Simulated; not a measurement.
# WN2: the effect of functional

The system is WN2.

```
W N
1.0
     1.42547    0.82300    5.39278
    -1.42547    0.82300    5.39278
     0.00000   -1.64599    5.39278
W N
1 2
Direct
  0.00000 0.00000 0.00000
  0.82300 0.82300 0.82300
  0.17700 0.17700 0.17700
```

The cell isn't the ideal one: volume scaled by 0.96.

Alike in all runs:

| Property | Result |
| --- | --- |
| Program | unnamed code |
| Task | single point |
| Potentials or basis | built-in PAW |
| Cutoff | 420 eV (not typed: the program's choice for these potentials) |
| k mesh | 11 × 11 × 11 |
| Occupations | fermi-dirac, width 0.05 eV |
| Spin | no spin polarisation |

One run gave: pressure -20.6 GPa; largest force 0.41 eV/Å. Which functional did it use?
A. PBE
B. LDA
C. PBEsol

C.

```csv
functional,pressure (GPa),largest force (eV/Å)
LDA,-24.4,0.31
PBE,-14.5,0.51
PBEsol,-20.6,0.41
```

Caveats: the PAW data sets come from PBE, with cores solved anew for the run's functional, which leaves a small shift of forces and pressure (some runs).

Wall time of the runs with 3 atoms in the input: PBEsol single point, 3.9 s; LDA single point, 5.6 s; PBE single point, 6.3 s. They ran on one thread of Intel Xeon at 2.3 GHz. This isn't a like-for-like benchmark. The hosts were shared, so the times are rough. The program was a development build.
